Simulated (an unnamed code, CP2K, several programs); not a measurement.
Energy against volume for CuTaN2 (from a published structure), at fixed shape and fractional coordinates, computed by several methods (PBE and r2SCAN, where shown, with plane waves in the unnamed code); the cell shown is that of r2SCAN. With free coordinates or axes held, a curve is too stiff, and on another method's shape its minimum isn't the method's own volume. It is trigonal, R-3m (No. 166); a = 3.139 Å, c = 17.386 Å in the conventional setting, 12.37 Å³ an atom. Ta has 6 N at 2.10 Å; Cu has 2 N at 1.85 Å; N has 1 Cu at 1.85 Å and 3 Ta at 2.10 Å. Spin-unpolarised calculation; the starting structure is a published one, and the numbers are computed. Energies count from each curve's lowest point; fits are third-order Birch-Murnaghan.

```cif
data_structure
_symmetry_space_group_name_H-M 'R-3m:H'
_symmetry_Int_Tables_number 166
_cell_length_a 3.1395
_cell_length_b 3.1395
_cell_length_c 17.3859
_cell_angle_alpha 90.000
_cell_angle_beta 90.000
_cell_angle_gamma 120.000
_cell_volume 148.40
loop_
_atom_site_label
_atom_site_type_symbol
_atom_site_symmetry_multiplicity
_atom_site_Wyckoff_symbol
_atom_site_fract_x
_atom_site_fract_y
_atom_site_fract_z
_atom_site_occupancy
Ta1 Ta 3 b 0.33333 0.66667 0.16667 1
Cu1 Cu 3 a 0.00000 0.00000 0.00000 1
N1 N 6 c 0.00000 0.00000 0.10613 1
```

light PBE (260 eV and a coarse mesh), on the shape of the cell shown:

| V (Å³/atom) | E (meV/atom) |
| --- | --- |
| 11.378 | 101.97 |
| 11.872 | 39.31 |
| 12.367 | 0.46 |
| 12.862 | 0.00 |
| 13.356 | 40.30 |
| 13.851 | 83.56 |

The points scatter about the fit by more than 0.3 meV an atom, since at so low a cutoff the number of plane waves jumps with the volume, so no fit is quoted.

Question: PBE/DZVP (CP2K), on the shape of the cell shown, gives

| V (Å³/atom) | E (meV/atom) |
| --- | --- |
| 10.883 | 177.31 |
| 11.625 | 45.26 |
| 12.367 | 0.00 |
| 13.109 | 18.18 |
| 13.851 | 82.76 |

What equilibrium volume and bulk modulus follow?

Answer: V₀ = 12.49 Å³ an atom and B₀ = 217 GPa.

PBE/SZV (CP2K), on the shape of the cell shown:

| V (Å³/atom) | E (meV/atom) |
| --- | --- |
| 10.883 | 187.72 |
| 11.625 | 47.59 |
| 12.367 | 0.00 |
| 13.109 | 19.18 |
| 13.851 | 86.43 |

This method gives a far smaller gap than DFT in a full basis, or none.
V₀ = 12.49 Å³ an atom and B₀ = 228 GPa.

r2SCAN, on the shape of its own relaxed cell:
```
V (Å³/atom)  E (meV/atom)
     11.625         36.29
     11.996          8.59
     12.367          0.00
     12.738          7.74
     13.109         29.43
```
V₀ = 12.37 Å³ an atom and B₀ = 234 GPa.

PBE, on the shape of its own relaxed cell:
```csv
V (Å³/atom),E (meV/atom)
11.828,34.31
12.206,8.10
12.583,0.00
12.961,7.27
13.338,27.70
```
V₀ = 12.58 Å³ an atom and B₀ = 217 GPa.

Spin-orbit coupling is left out, which matters wherever the heavy atoms make up the band edges.

Wall time of the runs with 4 atoms in the input, where recorded: PBE single point in the unnamed code (11 runs), 0.7 to 2.8 s each; r2SCAN single point in the unnamed code (5 runs), 6.2 to 6.5 s each. They ran on 2 threads of Intel Xeon Platinum 8259CL (Skylake/Cascade Lake). The hosts were shared with other jobs. The unnamed code was a development build.
